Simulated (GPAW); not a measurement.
## HfS2: equation of state with PBEsol

The system is HfS2.

```
Hf S
1.0
     3.63966    0.00000    0.00000
    -1.81983    3.15204    0.00000
     0.00000    0.00000    6.05556
Hf S
1 2
Direct
  0.00000 0.00000 0.00000
  0.33333 0.66667 0.23605
  0.66667 0.33333 0.76395
```

The cell is a database's computed one.

```json
{
 "Program": "GPAW 26.7.0",
 "Task": "equation of state",
 "Functional": "PBEsol",
 "Potentials or basis": "PAW data sets generated in the run's folder for this functional",
 "Cutoff": "600 eV",
 "Basis": "pw",
 "k mesh": "8 × 8 × 5",
 "Occupations": "fermi-dirac, width 0.05 eV",
 "Spin": "no spin polarisation"
}
```

| Item | Value |
| --- | --- |
| Equilibrium volume | 22.86 Å³/atom |
| Bulk modulus at fixed shape and positions | 99 GPa |
| Pressure derivative of the bulk modulus | 4.1 |

Energy against volume, from the lowest point:
```tsv
volume (Å³/atom)	energy (meV/atom)
21.768	17.14
22.231	5.25
22.694	0.00
23.157	0.75
23.620	6.92
24.084	17.97
24.547	33.42
```

It took 3.8 min on 1 thread of Arm Neoverse V2, on a shared host, peak memory 0.36 GiB.

Caveat: the cell was scaled at fixed shape and fractional positions, which overstates the stiffness of a crystal with free parameters, most of all of layers and chains; this functional lacks dispersion, which binds the layers, so the pressure and a relaxed spacing across them are unreliable. The run has no spin-orbit coupling, so splittings on Hf are missing.
